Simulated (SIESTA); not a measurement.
# K2Se under changes of volume

One of the cells (37.690 Å³/atom); the others are scaled copies at fixed shape and fractional positions:

```xyz
3
Lattice="0.0000 3.8380 3.8380 3.8380 0.0000 3.8380 3.8380 3.8380 0.0000" Properties=species:S:1:pos:R:3 pbc="T T T"
Se    0.0000    0.0000    0.0000
K     5.7570    5.7570    5.7570
K     1.9190    1.9190    1.9190
```

| Quantity | Value |
| --- | --- |
| Program | SIESTA 5.4.2 |
| Functional | LDA |
| Potentials or basis | PseudoDojo 0.4 standard (LDA files) |
| Basis | DZP (energy shift 0.003 Ry; two zetas on semicore shells; d shell added on K) |
| Grid cutoff | 800 Ry |
| Energy shift | 0.003 Ry |
| k mesh | 6 × 6 × 6 |
| Occupations | fermi-dirac, width 0.05 eV |
| Spin | no spin polarisation |

```csv
volume (Å³/atom),energy over the lowest point (meV/atom),pressure (GPa),gap on the mesh (eV)
35.428,0.00,-0.4,2.09
36.182,2.95,-0.8,2.05
36.936,7.51,-1.1,2.00
37.690,?,?,?
38.444,21.14,-1.7,1.92
39.197,29.86,-2.0,1.88
39.951,39.74,-2.2,1.84
```

What does the run at 37.690 Å³/atom give?

Energy over the lowest point 13.64 meV/atom; pressure -1.5 GPa; gap on the mesh 1.96 eV.

Worked out: A Birch-Murnaghan fit of order 3 (a polynomial in V^(-2/3)) to the other rows has its minimum at 34.63 Å³/atom, just outside them, with B0 = V·E''(V) = 19.8 GPa and B' = 3.4. It gives 13.64 meV/atom at 37.690 Å³/atom, against the run's 13.64, and -dE/dV = -1.4 GPa, against -1.5. A straight line through the other rows of the gap, of slope -2.09 eV per unit of ln V, gives 1.96 eV, against the run's 1.96.

Energies are extrapolated to zero smearing.

Caveats: the basis of atomic orbitals isn't converged, which shifts pressures, moduli and gaps.

A mesh can miss the band edges. Spin-orbit coupling on Se is left out.

Timing: 7 timed runs behind this (LDA single point; inputs of 3 atoms) took 39 to 45 s of wall time each (median 42 s), on one thread of Intel Xeon 6975P-C (Granite Rapids). Launch command of the longest: `siesta K2Se.fdf > K2Se.out 2>&1`. The hosts were shared with other jobs.
